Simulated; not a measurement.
A run of the program is set up as follows.

The input input.yaml:

```yaml
crystal:
  lattice:
    - [0.0, 2.8304, 2.8304]
    - [2.8304, 0.0, 2.8304]
    - [2.8304, 2.8304, 0.0]
  atoms:
    - { symbol: As, position: [0.75, 0.75, 0.75] }
    - { symbol: Al, position: [0.0, 0.0, 0.0] }
hamiltonian:
  xc: pbesol
  pseudopotentials: { kind: paw }
kpoints:
  mp_grid: { grid: [6, 6, 6] }
scf:
  occupations: { method: fixed }
output:
  forces: true
  stress: true
elastic:
  mode: relaxed_ion
  stencil: two_point
```

Potentials or basis: built-in PAW.

Run with:

```console
$ dft run input.yaml --threads 2 --pin off --max-ram 5632MiB --backend cpu --events-out ev --progress --plain --runs-dir out
```

Task: What does it give for the elastic constants C11, C12, C44?

Result: 111, 57, 52 GPa.

Task: What does it give for the Voigt bulk modulus?

Result: 75 GPa.

Task: What does it give for the band gap on the k mesh?

Result: 1.33 eV, indirect (least direct gap 1.96 eV).

Elastic tensor in Voigt notation (GPa, in the Cartesian axes of the cell as first typed):
```
111  57  57   0   0   0
 57 111  57   0   0   0
 57  57 111   0   0   0
  0   0   0  52   0   0
  0   0   0   0  52   0
  0   0   0   0   0  52
```

Caveat: the PAW data sets come from PBE, with cores solved anew for the run's functional, which leaves a small shift of forces and pressure. A k mesh can miss the band edges.

The PBEsol elastic-constant run behind this (2 atoms in its input) took 38 s (wall time) on 2 threads of Intel Xeon at 2.5 GHz (Skylake/Cascade Lake), with a peak memory of 0.38 GiB. The host was shared, and the program was a development build.
